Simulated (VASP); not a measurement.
The system is GdIn3.

```
Gd In
1.0
     4.63934    0.00000    0.00000
     0.00000    4.63934    0.00000
     0.00000    0.00000    4.63934
Gd In
1 3
Direct
  0.00000 0.00000 0.00000
  0.50000 0.50000 0.00000
  0.00000 0.50000 0.50000
  0.50000 0.00000 0.50000
```

The cell comes from a database or a generator and needn't be the stable form of this composition.

| Property | Result |
| --- | --- |
| Program | VASP 6.6.1 |
| Task | relaxation of cell and atoms |
| Functional | RPBE |
| Potentials or basis | VASP PAW PBE potentials, release 64 (Gd, In_d) |
| Cutoff | 600 eV |
| k mesh | 5 × 5 × 5 |
| Occupations | fermi-dirac, width 0.05 eV |
| Spin | collinear spin, ferromagnetic start |
| Starting moments | [7.0, 0.0, 0.0, 0.0] μB |

At the start: pressure 3.2 GPa; volume 24.96 Å³/atom.

Task: Where does the relaxation end?

Result: Over 4 steps the energy falls by 14.5 meV/atom and the volume is 26.55 Å³/atom (+6.3 %); space group Pm-3m (No. 221, to 0.05 Å); moment 6.93 μB per cell.

The path:
```tsv
step	energy change (eV)	largest force (eV/Å)	pressure (GPa)	volume (Å³)
1	0.0000	0.0000	3.20	99.85
2	-0.0566	0.0000	-0.47	107.23
3	-0.0580	0.0000	0.04	106.06
4	-0.0580	0.0000	-0.01	106.19
```

Final structure:
```xyz
4
Lattice="4.7354 0.0000 0.0000 0.0000 4.7354 0.0000 0.0000 0.0000 4.7354" Properties=species:S:1:pos:R:3 pbc="T T T"
Gd    0.0000    0.0000    0.0000
In    2.3677    2.3677    0.0000
In    0.0000    2.3677    2.3677
In    2.3677    0.0000    2.3677
```

Caveat: the PAW data sets were made with another functional, which shifts forces and pressure a little; without U or exact exchange the f levels are misplaced, which can shift volumes.

The RPBE cell relaxation behind this (4 atoms in its input) took 16 min of wall time on one MPI rank of Intel Xeon 6975P-C (Granite Rapids). The command was `mpirun -np 1 vasp_std > vasp.out`. The host was shared with other jobs.
